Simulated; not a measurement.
The system is MgS3.

```
S Mg
1.0
     4.23063    0.00000    0.00000
     0.00000    4.83045    0.00000
     0.00000    0.00000    3.66443
S Mg
3 1
Cartesian
  2.1153 2.4152 2.3992
  0.0000 0.0000 1.2652
  2.1153 0.0000 2.0406
  0.0000 2.4152 0.4025
```

The cell comes from a database or a generator and needn't be the stable form of this composition.

- Program: an electronic-structure code
- Task: relaxation of cell and atoms
- Functional: PBEsol
- Dispersion: D3(BJ)
- Potentials or basis: built-in PAW
- Cutoff: 420 eV (not typed: the program's choice for these potentials)
- k mesh: 6 × 6 × 7
- Occupations: fermi-dirac, width 0.05 eV
- Spin: no spin polarisation

At the start: volume 18.72 Å³/atom.

**Question.** How do energy, volume and symmetry change on relaxing?

**Answer.** It ends after 7 steps and the volume is 17.49 Å³/atom (-6.6 %); space group Pmm2 (No. 25, to 0.05 Å).

Step by step:
| step | energy change (eV) | largest force (eV/Å) | volume (Å³) |
| --- | --- | --- | --- |
| 1 | 0.0000 | 0.0559 | 74.89 |
| 2 | -0.0569 | 0.1589 | 69.78 |
| 3 | -0.0652 | 0.0364 | 69.98 |
| 4 | -0.0665 | 0.0305 | 70.00 |
| 5 | -0.0666 | 0.0229 | 69.95 |
| 6 | -0.0667 | 0.0095 | 69.94 |
| 7 | -0.0665 | 0.0094 | 69.94 |

Final structure:
```cif
data_structure
_symmetry_space_group_name_H-M 'P 1'
_symmetry_Int_Tables_number 1
_cell_length_a 4.1636
_cell_length_b 4.7450
_cell_length_c 3.5402
_cell_angle_alpha 90.000
_cell_angle_beta 90.000
_cell_angle_gamma 90.000
_cell_volume 69.94
loop_
_atom_site_label
_atom_site_type_symbol
_atom_site_fract_x
_atom_site_fract_y
_atom_site_fract_z
_atom_site_occupancy
S1 S 0.50000 0.50000 0.65334 1
S2 S 0.00000 0.00000 0.34801 1
S3 S 0.50000 0.00000 0.56558 1
Mg1 Mg 0.00000 0.50000 0.09973 1
```

Caveat: the plane-wave basis is chosen anew once the cell has moved, so the energies of steps on either side of that aren't comparable; the PAW data sets come from PBE, with cores solved anew for the run's functional, which leaves a small shift of forces and pressure.

The PBEsol+D3(BJ) cell relaxation behind this (4 atoms in its input) took 29 s of wall time on 2 threads of Arm Neoverse V2, with a peak memory of 0.4 GiB. Command: `dft run input.yaml --threads 2 --pin off --max-ram 5632MiB --backend cpu --events-out ev --progress --plain --runs-dir out`. The host was shared, so the time is rough. The program was a development build.
